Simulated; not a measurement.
# CaF₂: a vibration from a frozen displacement

Level of theory: DFT PBE, scalar-relativistic, plane waves, PAW. Settings: plane waves to 420 eV, k-mesh 4×4×4 (Γ-centred), Gaussian smearing 0.05 eV. No spin polarisation. Energies are free energies at this smearing, counted from the undisturbed cell; pressure is positive in compression.

The starting cell (relaxed at this level):

```xyz
12
Lattice="5.5104 0.0000 0.0000 0.0000 -5.5104 0.0000 0.0000 0.0000 -5.5104" Properties=species:S:1:pos:R:3 pbc="T T T"
Ca    0.0000    0.0000    0.0000
Ca    2.7552   -2.7552    0.0000
Ca    2.7552    0.0000   -2.7552
Ca    0.0000   -2.7552   -2.7552
F     1.3776   -1.3776   -1.3776
F     4.1328   -4.1328   -1.3776
F     4.1328   -1.3776   -4.1328
F     1.3776   -4.1328   -4.1328
F     4.1328   -4.1328   -4.1328
F     1.3776   -1.3776   -4.1328
F     1.3776   -4.1328   -1.3776
F     4.1328   -1.3776   -1.3776
```

Atom 5 (F) is moved by x along the Cartesian unit vector (0.000, 0.000, 1.000); the cell and all other atoms stay fixed. The cell's volume is 167.32 Å³; the moved atoms weigh 18.998 u together and the others 293.301 u. Some rows repeat others by symmetry and weren't run.

| x (Å) | ΔE (meV/cell) | total force on the moved atoms along the move (eV/Å) | pressure (GPa) |
| --- | --- | --- | --- |
| -0.4500 | 493.37 | 2.3485 | 1.2686 |
| -0.3750 | 335.35 | 1.8747 | 0.8828 |
| -0.3000 | 210.97 | 1.4490 | 0.5710 |
| -0.2250 | 117.12 | 1.0586 | 0.3306 |
| -0.1500 | 51.57 | 0.6927 | 0.1595 |
| -0.0750 | 12.82 | 0.3425 | 0.0576 |
| 0.0000 | 0.00 | 0.0000 | 0.0236 |
| 0.0750 | 12.82 | -0.3425 | 0.0576 |
| 0.1500 | 51.57 | -0.6927 | 0.1595 |
| 0.2250 | 117.12 | -1.0586 | 0.3306 |
| 0.3000 | 210.97 | -1.4490 | 0.5710 |
| 0.3750 | 335.35 | -1.8747 | 0.8828 |
| 0.4500 | 493.37 | -2.3485 | 1.2686 |

What frequency belongs to this motion?

The force constant is k = −dF/dx = 4.567 eV/Å², from the parabola through x = -0.0750, 0 and 0.0750. In every cell the moved atoms swing against the rest, so the mass is μ = m₁m₂/(m₁ + m₂) = 17.843 u, and ν̃ = 521.5 cm⁻¹ × √(|k|/μ) = 264 cm⁻¹. The pattern needn't be a normal mode: ν̃² is then a weighted mean of the squared nonzero frequencies at the zone centre of this cell, taken without macroscopic field, so it lies between the lowest and the highest of them.

How far does the harmonic law reach?

At x = -0.450 Å, kx²/2 = 462.38 meV against the computed 493.37 meV (+6.7 %): the well is still close to harmonic there.

The pressure changes with x². What does that say about the frequency under compression?

With E = k(V)x²/2, k ∝ V^(−2γ) and x scaling with the cell as V^(1/3), P − P0 = −∂E/∂V = (2γ − 2/3) ΔE/V. At x = 0.1500 Å, V(P − P0) = 167.32 × 0.13585 / 160.2 eV = 141.88 meV and ΔE = 51.57 meV, so γ = 1/3 + V(P − P0)/(2ΔE) = 1.71. This is the Grüneisen parameter of the motion under uniform scaling of the cell: shrinking the cell evenly by 1 % in volume raises the frequency by about 1.71 %.

Cost: 7 runs of about 1.9 core-minutes in all, on AMD EPYC 7R43 (Zen 3) (shared hosts).

The fluoride ion sits in a nearly harmonic well that stiffens at large displacement and under compression. Both effects fit an ionic crystal in which closed-shell repulsion provides most of the restoring force: at a tetrahedral site, the electrostatic curvature from surrounding point ions largely cancels. Moving along a cube axis brings the ion closer to two of its four calcium neighbours and to a fluoride neighbour, so the steepening overlap repulsion probably outweighs the softening on the side it leaves.

The equal energies for opposite displacements follow from the site symmetry, which also removes the cubic term along this axis. Along a body diagonal that term survives, and the well should be asymmetric, so the small anharmonicity found here can't be carried over to every direction.

The value of 264 cm⁻¹ therefore measures the local stiffness of the fluoride site rather than the infrared or Raman line. Likewise, 1.71 describes this one pattern and not the thermal Grüneisen parameter, which also weights acoustic and other zone-boundary modes.
